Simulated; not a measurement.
# MoPt (P-6m2): further runs

Runs on MoPt. Level: PBEsol. Tasks: single point.

Everything below comes from runs of the program. Logs are shortened: lines on timing, memory, paths and dates and some standing lists are left out, and cuts for length are marked.

## Step 1: The structure

Symmetry: P-6m2, No. 187, hexagonal system. The conventional cell has a = 2.821 Å, b = 2.821 Å, c = 4.527 Å, α = 90.00°, β = 90.00°, γ = 120.00°. Pt (site symmetry -6m2) has 6 Mo at 2.79 Å and 6 Pt at 2.82 Å as nearest neighbours. Around Mo (site symmetry -6m2) lie 6 Pt at 2.79 Å and 6 Mo at 2.82 Å.

The cell comes from a database or a generator and needn't be the stable form of this composition.

## Step 2: Single point, PBEsol, 14.67 Å³/atom (volume scaled by 0.94)

File input.yaml:

```yaml
crystal:
  lattice:
    - [2.7638774491, 0.0, 0.0]
    - [-1.3819387245, 2.3935880838, 0.0]
    - [0.0, 0.0, 4.4346725177]
  atoms:
    - { symbol: Pt, position: [0.3333333333, 0.6666666667, 0.5] }
    - { symbol: Mo, position: [0.6666666667, 0.3333333333, 0.0] }
kpoints:
  mp_grid: { grid: [11, 11, 6] }
scf:
  occupations: { method: fermi_dirac, width: 0.05 }
hamiltonian:
  xc: pbesol
  pseudopotentials: { kind: all_electron, lapw: { basis_error: 0.0005 } }
output:
  forces: true
  stress: true
  eigenvalues: true
```

Potentials or basis: all-electron LAPW, scalar-relativistic.

Launch:

```
dft run input.yaml --threads 1 --pin off --max-ram 3072MiB --backend cpu --events-out ev --progress --plain --runs-dir out
```

Standard output:

```text
Warning: RAYON_NUM_THREADS=1 ignored (pool sized by the plan → 1); use --threads N
LAPW: plane waves up to 8.764 Å⁻¹, error target 5.0e-4 eV per atom; small_component_spin mean_spin; Mo in spheres of 1.350 Å, 30 of its electrons in bands, Dirac shells []; Pt in spheres of 1.382 Å, 42 of its electrons in bands, Dirac shells [] (how accurate: hamiltonian.pseudopotentials.lapw.basis_error, Limitations)
Engine: dft, aarch64-unknown-linux-gnu
Pseudopotentials: kind: all_electron
Pseudopotential: Pt, LAPW, valence charge 42, lapw/all_electron/scalar/gaussian/Pt, Koelling and Harmon's equation, gaussian nucleus
Pseudopotential: Mo, LAPW, valence charge 30, lapw/all_electron/scalar/gaussian/Mo, Koelling and Harmon's equation, gaussian nucleus
Functional definition: PBEsol
  exchange = pbesol_x
  correlation = pbesol_c
Crystal: 2 atoms, lattice volume = 29.338 Å³
Basis set: ecut = 292.6334819144096 eV, 313 PW (Γ), exchange–correlation at level 2
Bands: 44, of which v1, the nominal top of the filled ones, is band 36 counted from 1 (35 counted from 0)
Symmetry: 12 space group operations
Space group: P-6m2 (ITA 187), of the structure as read, at distance tolerance 3.1e-5 Å
k-points: 64 of 726 (time reversal used)
Non-local potential: Pt, projectors of the file, none
Non-local potential: Mo, projectors of the file, none
Initial density: superposition of atomic densities (chi_scale 0.1, normalization cell, long waves kept (reshape's long-wave potential 0.00 eV rms))
Initial wavefunctions: plane waves of lowest kinetic energy (no species holds an atomic orbital)
Functional: x = pbesol(κ = 0.804, μ = 0.12345679012345678), c = pbesol(β = 0.046)
iter 1 solved again at ethr=3.52e-3 eV; its pass at ethr=1.00e-1 eV (dr2=2.54e0 eV) is discarded
SCF iter   1: F=—  HF=-610939.291651 eV  |F-HF|=—  |Δ(HF+E_count)|=         —  Δρ=6.22e-2  dr2=2.54e0  ethr=3.52e-3  ⟨swp⟩=2.0  Hψ=17094  notcnv=0
preconditioner: auto → Kerker (q_TF=auto, 3.169 Å⁻¹)  [metal: Δε(μ)=0.108 eV  Ē_g=11.511 eV  σ=0.050 eV  W_gap=0.49  n_scr=22 (ndim 8)  ℏωp=27.4 eV  f_vac=0.000  D(μ)=1.14/eV (n_scr^D=8)]
SCF iter   2: F=—  HF=-610938.619615 eV  |F-HF|=—  |Δ(HF+E_count)|=   6.72e-1  Δρ=4.99e-2  dr2=1.57e0  ethr=3.52e-3  ⟨swp⟩=2.2  Hψ=7921  notcnv=0
SCF iter   3: F=—  HF=-610937.890716 eV  |F-HF|=—  |Δ(HF+E_count)|=   7.29e-1  Δρ=1.99e-2  dr2=1.98e-1  ethr=2.18e-3  ⟨swp⟩=2.0  Hψ=8146  notcnv=0
SCF iter   4: F=—  HF=-610937.842953 eV  |F-HF|=—  |Δ(HF+E_count)|=         —  Δρ=1.13e-2  dr2=6.03e-2  ethr=2.75e-4  ⟨swp⟩=2.0  Hψ=8359  notcnv=0
the basis was enlarged: its passes take 1.8 MiB over the memory plan, 1 of 1 planned eigensolver slots
SCF iter   5: F=—  HF=-610937.832006 eV  |F-HF|=—  |Δ(HF+E_count)|=   1.09e-2  Δρ=4.05e-3  dr2=8.08e-3  ethr=8.38e-5  ⟨swp⟩=2.0  Hψ=8294  notcnv=0
iter 6 solved again at ethr=5.09e-7 eV; its pass at ethr=1.12e-5 eV (dr2=3.66e-4 eV) is discarded
SCF iter   6: F=—  HF=-610937.831019 eV  |F-HF|=—  |Δ(HF+E_count)|=   9.87e-4  Δρ=1.09e-3  dr2=3.67e-4  ethr=5.09e-7  ⟨swp⟩=2.0  Hψ=13967  notcnv=0
SCF iter   7: F=—  HF=-610937.830878 eV  |F-HF|=—  |Δ(HF+E_count)|=   1.40e-4  Δρ=6.37e-4  dr2=2.33e-4  ethr=5.09e-7  ⟨swp⟩=2.0  Hψ=8224  notcnv=0
SCF iter   8: F=—  HF=-610937.830807 eV  |F-HF|=—  |Δ(HF+E_count)|=   7.07e-5  Δρ=2.56e-4  dr2=2.12e-5  ethr=3.24e-7  ⟨swp⟩=2.0  Hψ=8224  notcnv=0
SCF iter   9: F=—  HF=-610937.830807 eV  |F-HF|=—  |Δ(HF+E_count)|=   2.65e-7  Δρ=9.51e-5  dr2=9.08e-6  ethr=2.94e-8  ⟨swp⟩=2.0  Hψ=8224  notcnv=0
SCF iter  10: F=—  HF=-610937.830806 eV  |F-HF|=—  |Δ(HF+E_count)|=   1.55e-6  Δρ=2.79e-5  dr2=2.90e-7  ethr=1.26e-8  ⟨swp⟩=2.0  Hψ=8224  notcnv=0
SCF iter  11: F=-610937.830806 eV  HF=-610937.830806 eV  |F-HF|=1.30e-8  |Δ(HF+E_count)|=   2.28e-8  Δρ=1.05e-5  dr2=3.06e-8  ethr=4.02e-10  ⟨swp⟩=2.0  Hψ=8224  notcnv=0
SCF 1 converged in 11 iterations: F = -610937.830806 eV  dr2 = 3.06e-8
SCF converged after 11 iterations
Free energy (F): -610937.830806 eV
Harris-Foulkes:  -610937.830806 eV  (|F-HF|=1.30e-8)
Internal energy: -610937.820739 eV  (E = F + TS)
E sigma→0 (E₀):  -610937.825772 eV
Entropy (-TS):   -0.010067 eV (-5.034 meV/atom)
Fermi energy:    27.626762 eV
--- Per-component energies (eV) ---
  E_band       = -7340.279254
  E_kinetic    = 682791.101783
  E_xc         = -12866.566166
  E_electrostatic = -1280862.356356  (all electrons and nuclei)
  E_smearing   = -0.010067  (= −TS)
  E_closure    = 0.000000  (closes the sum)
  E_atoms      = -610918.734528  (free atoms, spherical and without spin; not in F)
  Σ components = -610937.830806   (vs F -610937.830806, Δ=0.00e0)
  Basis errors (estimates in eV, not in F): energy 9.1e-5 per atom: plane waves 7.2e-5 (3.7e-5 summed), levels above the bands 1.2e-124, relativity 1.5e-8, radial functions 1.9e-5, core shells 2.3e-7; eigenvalues (radial functions only) 1.1e-6; not estimated: angular momenta, meshes, grids; target (lapw.basis_error) 5.0e-4; muffin-tin radii Mo 1.350 Å, Pt 1.382 Å
--- Forces (eV/Å), atoms counted from 1 ---
  atom   1  Pt    -0.00000000     0.00000000     0.00000000
  atom   2  Mo     0.00000000    -0.00000000     0.00000000
  max |Σ_I F_I| component: 3.70e-17 eV/Å
--- Stress (GPa, compression-positive) ---
        5.796482       0.000000       0.000000
        0.000000       5.796482       0.000000
        0.000000       0.000000       8.187469
  P = ⅓ Tr σ = 6.5935 GPa (65.935 kbar)
--- Band table (eV; the first three rows and the last of 64) ---
  k-point 0: bands = ["-347.8934", "-347.8754", "-347.8754", "-276.2373", "-276.1860", "-276.1860", "-276.0982", "-276.0982", "-190.0538", "-190.0538", "-190.0440", "-190.0323", "-190.0323", "-71.6003", "-40.1819", "-40.1584", "-40.1584", "-40.1016", "-40.1016", "-40.0377", "-40.0337", "-33.4326", "-25.9180", "-25.5357", "-25.5357", "-7.6500", "-6.8157", "-6.8157", "17.7987", "20.8102", "23.5135", "23.5135", "24.9535", "25.0752", "25.0752", "26.8265", "26.8265", "27.8825", "29.8807", "29.8807", "36.6208", "40.9641", "43.0833", "44.2527"]
  k-point 1: bands = ["-347.8934", "-347.8754", "-347.8754", "-276.2373", "-276.1860", "-276.1860", "-276.0982", "-276.0982", "-190.0538", "-190.0538", "-190.0440", "-190.0323", "-190.0323", "-71.6003", "-40.1819", "-40.1584", "-40.1584", "-40.1016", "-40.1016", "-40.0377", "-40.0337", "-33.4338", "-25.9146", "-25.5357", "-25.5357", "-7.6619", "-6.8159", "-6.8159", "18.0522", "20.9420", "23.4658", "23.4658", "24.7256", "25.0010", "25.0010", "27.0137", "27.0137", "27.0378", "29.8988", "29.8988", "37.8413", "40.5255", "43.1721", "44.4744"]
  k-point 2: bands = ["-347.8934", "-347.8754", "-347.8754", "-276.2373", "-276.1860", "-276.1860", "-276.0982", "-276.0982", "-190.0538", "-190.0538", "-190.0440", "-190.0323", "-190.0323", "-71.6003", "-40.1819", "-40.1584", "-40.1584", "-40.1016", "-40.1016", "-40.0377", "-40.0337", "-33.4360", "-25.9079", "-25.5356", "-25.5356", "-7.6856", "-6.8163", "-6.8163", "18.6399", "21.3456", "23.3900", "23.3900", "23.9542", "24.8343", "24.8343", "25.7494", "27.4477", "27.4477", "29.8639", "29.8639", "39.8595", "40.7455", "42.1761", "45.7258"]
  k-point 63: bands = ["-347.8934", "-347.8754", "-347.8754", "-276.2373", "-276.1860", "-276.1860", "-276.0982", "-276.0982", "-190.0538", "-190.0538", "-190.0440", "-190.0323", "-190.0323", "-71.5744", "-40.1810", "-40.1596", "-40.1593", "-40.1012", "-40.1009", "-40.0374", "-40.0354", "-33.2123", "-25.8597", "-25.8349", "-25.7623", "-7.7932", "-7.5560", "-7.4472", "21.8021", "21.9107", "22.5101", "22.8003", "23.4961", "25.6069", "26.3681", "27.2107", "27.9175", "30.0179", "33.6191", "35.6001", "36.0110", "37.7357", "38.8873", "39.8564"]
```

It took 50 s on 1 thread of Arm Neoverse V2, shared host; peak memory 0.44 GiB.

Results:

```
Free energy            : -610937.8308 eV
Pressure               : 6.6 GPa
Band gap on the k mesh : none (metal or under the smearing width)
```

## Step 3: Single point, PBEsol, 14.98 Å³/atom (volume scaled by 0.96)

Edit input.yaml of step 2 so:

```diff
@@ -2,5 +2,5 @@
   lattice:
-    - [2.7638774491, 0.0, 0.0]
-    - [-1.3819387245, 2.3935880838, 0.0]
-    - [0.0, 0.0, 4.4346725177]
+    - [2.7833420161, 0.0, 0.0]
+    - [-1.391671008, 2.4104448933, 0.0]
+    - [0.0, 0.0, 4.4659036349]
   atoms:
```

Potentials or basis: all-electron LAPW, scalar-relativistic.

Launch:

```
dft run input.yaml --threads 1 --pin off --max-ram 3072MiB --backend cpu --events-out ev --progress --plain --runs-dir out
```

Wall time 49 s (1 thread of Arm Neoverse V2, shared host); peak memory 0.44 GiB.

It converged, with:

| Quantity | Value |
| --- | --- |
| Free energy | -610937.8435 eV |
| Pressure | 0.1 GPa |
| Band gap on the k mesh | none (metal or under the smearing width) |

## Step 4: Single point, PBEsol, 15.29 Å³/atom (volume scaled by 0.98)

Edit input.yaml of step 3 so:

```diff
@@ -2,5 +2,5 @@
   lattice:
-    - [2.7833420161, 0.0, 0.0]
-    - [-1.391671008, 2.4104448933, 0.0]
-    - [0.0, 0.0, 4.4659036349]
+    - [2.8025380848, 0.0, 0.0]
+    - [-1.4012690424, 2.4270691765, 0.0]
+    - [0.0, 0.0, 4.4967039436]
   atoms:
```

Launch:

```
dft run input.yaml --threads 1 --pin off --max-ram 3072MiB --backend cpu --events-out ev --progress --plain --runs-dir out
```

It took 52 s on 1 thread of Arm Neoverse V2, shared host; peak memory 0.44 GiB.

It converged, with:

| Quantity | Value |
| --- | --- |
| Free energy | -610937.8322 eV |
| Pressure | -5.7 GPa |
| Band gap on the k mesh | none (metal or under the smearing width) |

## Step 5: Single point, PBEsol, 15.61 Å³/atom

Edit input.yaml of step 4 so:

```diff
@@ -2,5 +2,5 @@
   lattice:
-    - [2.8025380848, 0.0, 0.0]
-    - [-1.4012690424, 2.4270691765, 0.0]
-    - [0.0, 0.0, 4.4967039436]
+    - [2.8214747274, 0.0, 0.0]
+    - [-1.4107373637, 2.44346879, 0.0]
+    - [0.0, 0.0, 4.527088]
   atoms:
```

Launch:

```
dft run input.yaml --threads 1 --pin off --max-ram 3072MiB --backend cpu --events-out ev --progress --plain --runs-dir out
```

Wall time 50 s (1 thread of Arm Neoverse V2, shared host); peak memory 0.42 GiB.

The run converged. Its results:

```
Free energy            : -610937.7996 eV
Pressure               : -10.9 GPa
Band gap on the k mesh : none (metal or under the smearing width)
```

## Step 6: Single point, PBEsol, 15.92 Å³/atom (volume scaled by 1.02)

Edit input.yaml of step 5 so:

```diff
@@ -2,5 +2,5 @@
   lattice:
-    - [2.8214747274, 0.0, 0.0]
-    - [-1.4107373637, 2.44346879, 0.0]
-    - [0.0, 0.0, 4.527088]
+    - [2.8401605351, 0.0, 0.0]
+    - [-1.4200802675, 2.4596511741, 0.0]
+    - [0.0, 0.0, 4.557069589]
   atoms:
```

Potentials or basis: all-electron LAPW, scalar-relativistic.

Launch:

```
dft run input.yaml --threads 1 --pin off --max-ram 3072MiB --backend cpu --events-out ev --progress --plain --runs-dir out
```

It took 49 s on 1 thread of Arm Neoverse V2, shared host; peak memory 0.42 GiB.

It converged, with:

```
Free energy            : -610937.7482 eV
Pressure               : -15.4 GPa
Band gap on the k mesh : none (metal or under the smearing width)
```

## Step 7: Single point, PBEsol, 16.23 Å³/atom (volume scaled by 1.04)

Edit input.yaml of step 6 so:

```diff
@@ -2,5 +2,5 @@
   lattice:
-    - [2.8401605351, 0.0, 0.0]
-    - [-1.4200802675, 2.4596511741, 0.0]
-    - [0.0, 0.0, 4.557069589]
+    - [2.8586036527, 0.0, 0.0]
+    - [-1.4293018264, 2.4756233825, 0.0]
+    - [0.0, 0.0, 4.5866617791]
   atoms:
```

Launch:

```
dft run input.yaml --threads 1 --pin off --max-ram 3072MiB --backend cpu --events-out ev --progress --plain --runs-dir out
```

Wall time 49 s (1 thread of Arm Neoverse V2, shared host); peak memory 0.42 GiB.

The run converged. Its results:

* Free energy: -610937.6800 eV
* Pressure: -19.5 GPa
* Band gap on the k mesh: none (metal or under the smearing width)

## Step 8: Single point, PBEsol, 16.54 Å³/atom (volume scaled by 1.06)

Edit input.yaml of step 7 so:

```diff
@@ -2,5 +2,5 @@
   lattice:
-    - [2.8586036527, 0.0, 0.0]
-    - [-1.4293018264, 2.4756233825, 0.0]
-    - [0.0, 0.0, 4.5866617791]
+    - [2.8768118102, 0.0, 0.0]
+    - [-1.4384059051, 2.4913921095, 0.0]
+    - [0.0, 0.0, 4.615876973]
   atoms:
```

Launch:

```
dft run input.yaml --threads 1 --pin off --max-ram 3072MiB --backend cpu --events-out ev --progress --plain --runs-dir out
```

It took 50 s on 1 thread of Arm Neoverse V2, shared host; peak memory 0.42 GiB.

It converged, with:

- Free energy: -610937.5972 eV
- Pressure: -23.0 GPa
- Band gap on the k mesh: none (metal or under the smearing width)
